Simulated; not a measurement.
# RhTe2: the cost of one run

Computed with an electronic-structure code (DFT PBE+U (U_eff = 3 eV on Rh d), plane waves, PAW, unless a step's input says otherwise).

The COD entry's cell or inner coordinates are ideal or old and differ from later refinements, so a difference from it is no clean test against experiment.

## (1) The structure to begin with

It takes space group P-3m1 (No. 164, trigonal). Conventional cell: a = 3.920 Å, b = 3.920 Å, c = 5.410 Å, α = 90.00°, β = 90.00°, γ = 120.00°. Around Te (site symmetry 3m) lie 3 Rh at 2.64 Å. Rh (site symmetry -3m) is surrounded by 6 Te at 2.64 Å.

Coordinates:

```xyz
6
Lattice="3.9200 0.0000 0.0000 -3.9200 6.7896 0.0000 0.0000 0.0000 5.4100" Properties=species:S:1:pos:R:3 pbc="T T T"
Te    0.0000    2.2632    1.3525
Te    1.9600    1.1316    4.0575
Rh    0.0000    0.0000    0.0000
Te   -1.9600    5.6580    1.3525
Te    0.0000    4.5264    4.0575
Rh   -1.9600    3.3948    0.0000
```

Magnetic order typed: antiferromagnetic, doubled cell 0 1/2 0.

An earlier series on this cell reached its lowest free state from «natural orbitals of the symmetric run, filled by rank», perhaps among other starts (it ended with site moments under 0.05 μB).

## (2) From atoms, default search

input.yaml

```yaml
crystal:
  lattice:
    - [3.91999974, 0.0, 0.0]
    - [-3.91999974, 6.7896387, 0.0]
    - [0.0, 0.0, 5.40999939]
  atoms:
    - { symbol: Te, position: [0.3333333333, 0.3333333334, 0.25] }
    - { symbol: Te, position: [0.6666666667, 0.1666666666, 0.75] }
    - { symbol: Rh, position: [0.0, 0.0, 0.0], spin: 5.0 }
    - { symbol: Te, position: [0.3333333333, 0.8333333333, 0.25] }
    - { symbol: Te, position: [0.6666666667, 0.6666666666, 0.75] }
    - { symbol: Rh, position: [0.0, 0.5, 0.0], spin: -5.0 }
basis:
  ecutwfc: 420
  ecutrho_ratio: 4
kpoints:
  mp_grid: { grid: [6, 6, 4] }
hamiltonian:
  xc: pbe
  hubbard:
    sites: [{ site: 2, l: d, u_eff: 3.0 }, { site: 5, l: d, u_eff: 3.0 }]
scf:
  occupations: { method: gaussian, width: 0.05 }
output:
  forces: true
  stress: true
  eigenvalues: true
  populations: true
  hubbard: { sites: [{ site: 2, l: d }, { site: 5, l: d }] }
  write_density: true
  write_potential: true
  elf: true
  volumetric_format: npy
magnetization:
  spin_polarized: true
```

Command:

```console
dft run input.yaml --threads 4 --pin off --max-ram 6144MiB --backend cpu --events-out ev --progress --plain --runs-dir out
```

**Question.** How long does this run take on 4 threads of Arm Neoverse V2, shared host, and how much memory does it need?

About 2.1 min, with a peak of 1.5 GiB.
